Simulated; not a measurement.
Input and command of a plane-wave DFT calculation:

```yaml
crystal:
  lattice:
    - [3.496, 0.0, 0.0]
    - [0.0, 6.282, 0.0]
    - [0.0, 0.0, 14.07]
  atoms:
    - { symbol: Te, position: [0.5, 0.7059, 0.9035] }
    - { symbol: Te, position: [0.0, 0.2941, 0.4035] }
    - { symbol: Te, position: [0.0, 0.6441, 0.6551] }
    - { symbol: Te, position: [0.5, 0.3559, 0.1551] }
    - { symbol: Te, position: [0.5, 0.1483, 0.6107] }
    - { symbol: Te, position: [0.0, 0.8517, 0.1107] }
    - { symbol: Te, position: [0.0, 0.1998, 0.86] }
    - { symbol: Te, position: [0.5, 0.8002, 0.36] }
    - { symbol: W, position: [0.0, 0.4586, 0.0149] }
    - { symbol: W, position: [0.5, 0.5414, 0.5149] }
    - { symbol: W, position: [0.5, 0.0995, 0.0] }
    - { symbol: W, position: [0.0, 0.9005, 0.5] }
basis:
  ecutwfc: 420
kpoints:
  mp_grid: { grid: [6, 4, 2] }
hamiltonian:
  xc: pbe
  dispersion: d3bj
scf:
  occupations: { method: gaussian, width: 0.1 }
output:
  forces: true
  stress: true
  eigenvalues: true
```

```bash
dft run input.yaml --threads 4 --pin off --max-ram 10240MiB --backend cpu --events-out ev --progress --plain --runs-dir out
```

Processor: Intel(R) Xeon(R) Platinum 8488C (Sapphire Rapids), 4 threads, on a host shared with other jobs.

Problem. How long does it run, and how much memory does it take?

Solution. About 11 s on 4 threads of Intel(R) Xeon(R) Platinum 8488C (Sapphire Rapids) (shared host), peak memory 1.3 GiB. It solves 111 bands at 24 k points (the mesh reduced by symmetry) with about 6041 plane waves, in 8 SCF iterations.
